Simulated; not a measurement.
**Hg3S2F2: a ladder of calculations**

Cell of run 1: a Materials Project structure (computed, not necessarily an observed phase), atoms as given.

Space group I2_13 (No. 199); a = 8.1908 Å.

| site | Wyckoff | site symmetry | x | y | z |
| --- | --- | --- | --- | --- | --- |
| Hg | 12b | 2.. | 0.0000 | 0.7500 | 0.1710 |
| S | 8a | .3. | 0.2110 | 0.7110 | 0.7890 |
| F | 8a | .3. | 0.9681 | 0.4681 | 0.0319 |

One atom of each set is listed; the run and its k-mesh use a cell of 14 atoms with edges of 7.09, 7.09, 7.09 Å.

All runs are DFT with the program (plane waves and PAW, scalar-relativistic unless spin–orbit coupling is named, Γ-centred meshes, Fermi–Dirac smearing where given) in this cell.

Run 1: PBE, gradients read without the response of the cores, atoms as given; 420 eV, 4×4×4 k-points, smearing 0.02 eV.
Run 2: r2SCAN, gradients read without the response of the cores, atoms as given; 500 eV, 4×4×4 k-points, smearing 0.02 eV.
Run 3: PBE with spin–orbit coupling, gradients read without the response of the cores, atoms as given; 420 eV, 4×4×4 k-points, smearing 0.02 eV.

Q: What does each run give, and what moves the gradients most?

A: 

| run | Hg V_zz (η) | S V_zz (η) | F V_zz (η) |
| --- | --- | --- | --- |
| 1 | -46.5 (0.33) | -3.00 (0.00) | -2.26 (0.00) |
| 2 | -53.9 (0.29) | -3.10 (0.00) | -2.11 (0.00) |
| 3 | -45.7 (0.34) | -3.06 (0.00) | -2.32 (0.00) |

V_zz in 10²¹ V/m². Against run 1, the gradient tensors on these sites move by at most 7.32 in run 2 (Hg), 0.90 in run 3 (Hg). Taken one at a time, the functional (r2SCAN with its higher cutoff) moves the tensors on these sites by up to 7.32 (largest principal value of the change, on Hg), spin–orbit coupling by 0.90 (Hg).

Time and hardware: 3 timed runs behind this (inputs of 14 atoms) needed 21 s to 3.3 min of wall time each, on one thread of Intel Xeon Platinum 8259CL (Skylake/Cascade Lake). Launch command: `dft run input.yaml --threads 1 --pin off --max-ram 3072MiB --backend cpu --events-out ev --progress --plain --runs-dir out`. The hosts were shared with other jobs. The program was a development build.
